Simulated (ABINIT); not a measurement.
Runs of ABINIT 10.8.3 (patched build) on HgS. Symmetry: F-43m, No. 216, cubic system. The conventional cell has a = 5.852 Å, b = 5.852 Å, c = 5.852 Å, α = 90.00°, β = 90.00°, γ = 90.00°. Hg (site symmetry -43m) has 4 S at 2.53 Å as nearest neighbours. S (site symmetry -43m) is surrounded by 4 Hg at 2.53 Å. Measurements of this composition are mostly on another form, of space group No. 152.

| level | potentials or basis | k mesh | cutoff (eV) | share of exact exchange | most SCF steps | mesh quality | gap on the mesh (eV) | pressure (GPa) |
| --- | --- | --- | --- | --- | --- | --- | --- | --- |
| HSE06 | SPMS NC PBE v1.0 | 3 × 3 × 3 | 599 | 0.25 | 60 | coarse | 0.32 | (a) |
| HSE06 | SPMS NC PBE v1.0 | 3 × 3 × 3 | 599 | 0.05 | 60 | coarse | none | 4.7 |
| HSE06 | SPMS NC PBE v1.0 | 3 × 3 × 3 | 599 | 0.15 | 60 | coarse | none | 3.7 |
| HSE06 | SPMS NC PBE v1.0 | 3 × 3 × 3 | 599 | 0.35 | 60 | coarse | 0.71 | (b) |
| PBE | PseudoDojo NC SR PBE v0.4.1 standard | 6 × 6 × 6 | 816 | - | - | not flagged | none | 4.0 |

Alike in all rows: task single point; no spin polarisation; cell as given; smearing fermi-dirac 0.05 eV.

**Question.** Fill in the values left out.

**Answer.** (a) 2.3; (b) 1.3.

Caveats: some runs use coarse meshes; exact exchange is summed on a coarse mesh, which widens gaps by tenths of an eV (some runs); Libxc's HSE differs a little from that of other programs (some runs); the potentials were made for another functional, which shifts forces and pressure (some runs); spin-orbit coupling is left out, which moves the levels of the heavy elements (some runs).

A k mesh can miss the band edges, and the runs leave out spin-orbit coupling on Hg.

A gap of «none» marks a metal or a gap under the smearing width.

Wall time of the runs with 2 atoms in the input: PBE single point, 8.3 s on 4 MPI ranks of Arm Neoverse V1; HSE06 single point (4 runs), 85 s to 2.4 min each on 4 MPI ranks of Arm Neoverse V2. Launch command: `mpirun --bind-to none -np 4 abinit run.abi > log 2>&1`. Each time covers all that its run computed. The hosts were shared with other jobs, which can slow a run.
